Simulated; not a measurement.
# LuSe

```yaml
crystal:
  lattice:
    - [0.00000, 2.79727, 2.79727]
    - [2.79727, 0.00000, 2.79727]
    - [2.79727, 2.79727, 0.00000]
  atoms:
    - { symbol: Lu, position: [0.00000, 0.00000, 0.00000] }
    - { symbol: Se, position: [0.50000, 0.50000, 0.50000] }
```

Atom numbers follow the list: Lu1, Se2.

Structure from Materials Project entry mp-414 (possibly hypothetical), not relaxed further.

Spin–orbit coupling is left out, though it moves levels of the heavy atoms by tenths of an eV or more.

All numbers are computed: DFT, PBE, all-electron LAPW, scalar-relativistic; DFT, PBE, PAW with the program's default frozen-core files, scalar-relativistic.

For LAPW: a Γ-centred 10×10×10 k mesh, Fermi–Dirac smearing of 0.05 eV, basis error target 0.5 meV/atom, no spin polarisation. PAW takes a cutoff of 420 eV at this cell. The runs share mesh, smearing and spin set-up. Values come from LAPW unless marked.

* Pressure at this cell: 2.07 GPa
* Band gap: none: with an odd electron count and no spin polarisation the bands can't all be full, a metal in this set-up (spin order or a larger cell could open a gap)
* Density of states at the Fermi level (0.2 eV bin): 0.99 states/eV per cell
* Löwdin charges (with 0.07 e of the cell spilling out of the atomic basis, so their sizes and signs hang on that basis): Lu1 0.15, Se2 -0.08 e
* Bader charges (from the PAW run): Lu1 +1.56, Se2 -1.56 e
* Volume per atom: 21.89 Å³

Time and hardware: of two timed runs behind this (inputs of 2 atoms), the shorter took 17 s of wall time and the longer 19 s, on one thread (processor not recorded). The program was a development build.
